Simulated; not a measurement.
Working through a conversion between chain and input file of YNO4, space group Aem2

Computed with the Python package of the program (0.2.0).

Input file `yno4.extxyz`:
```text
12
Lattice="10.095439 0.0 0.0 0.0 2.755692 2.838152 0.0 -2.755692 2.838152" Properties=species:S:1:pos:R:3 pbc="T T T"
Y     8.95647157   -1.37784600    3.11646686
Y     1.13896743    1.37784600    3.11646686
N     3.34953542   -1.37784600    2.33298365
N     6.74590358    1.37784600    2.33298365
O     0.00000000   -0.00000000    1.63405466
O     0.00000000   -0.00000000    4.47220666
O     4.35007419   -1.37784600    3.01119413
O     5.74536481    1.37784600    3.01119413
O     7.33707230    0.28766944    1.92598981
O     7.33707230   -0.28766944    4.76414181
O     2.75836670    0.28766944    4.76414181
O     2.75836670   -0.28766944    1.92598981
```

Notebook, run cell by cell (the value of a cell's last expression is shown):

**Cell 1**
```python
import dft as az
```

**Cell 2**
```python
crystal = az.Crystal.from_extxyz("yno4.extxyz")
```

**Cell 3**
```python
[site.symbol for site in crystal.resolved().sites]
```
Output:
```text
['Y', 'Y', 'N', 'N', 'O', 'O', 'O', 'O', 'O', 'O', 'O', 'O']
```

**Cell 4**
```python
calculation = crystal.calculation()
calculation = calculation.functional("lda").occupations("fixed")
calculation = calculation.kpoints(spacing=0.52)
calculation = calculation.scf(tolerance=1e-05, max_iterations=100).relax(cell=True, pressure=1)
text = calculation.to_yaml()
print(text)
print("sections:", sorted(calculation.input().to_dict()))
```
Output:
```text
crystal:
  lattice:
    - [10.095439, 0.0, 0.0]
    - [0.0, 2.755692, 2.838152]
    - [0.0, -2.755692, 2.838152]
  atoms:
    - { symbol: "Y", position: [0.8871799997999096, 0.29903099974913255, 0.7990309997491325] }
    - { symbol: "Y", position: [0.11282000020009034, 0.7990309997491325, 0.29903099974913255] }
    - { symbol: "N", position: [0.33178700005022066, 0.16100400013811805, 0.6610040001381181] }
    - { symbol: "N", position: [0.6682129999497792, 0.6610040001381181, 0.16100400013811805] }
    - { symbol: O, position: [0.0, 0.28787299975477004, 0.28787299975477004] }
    - { symbol: O, position: [0.0, 0.7878729997547701, 0.7878729997547701] }
    - { symbol: O, position: [0.4308950002075194, 0.28048500045099767, 0.7804850004509977] }
    - { symbol: O, position: [0.5691049997924805, 0.7804850004509977, 0.28048500045099767] }
    - { symbol: O, position: [0.7267710002507072, 0.39149899860069387, 0.28710799989692004] }
    - { symbol: O, position: [0.7267710002507072, 0.78710799989692, 0.8914989986006939] }
    - { symbol: O, position: [0.2732289997492927, 0.8914989986006939, 0.78710799989692] }
    - { symbol: O, position: [0.2732289997492927, 0.28710799989692004, 0.39149899860069387] }
kpoints:
  mp_grid:
    kspacing: 0.52
hamiltonian:
  xc: lda
scf:
  max_iter: 100
  convergence:
    dr2_threshold: 1.0e-05
  occupations:
    method: fixed
relax:
  cell:
    p_target: 1.0

sections: ['crystal', 'hamiltonian', 'kpoints', 'relax', 'scf']
```

The input is only written out: it wasn't run, and its settings aren't tested. The structure comes from a database and needn't be a stable phase.

Run time: the run behind this (12 atoms in its input) took 0.4 s on one thread of Arm Neoverse V1. The host was shared, and the program was a development build.
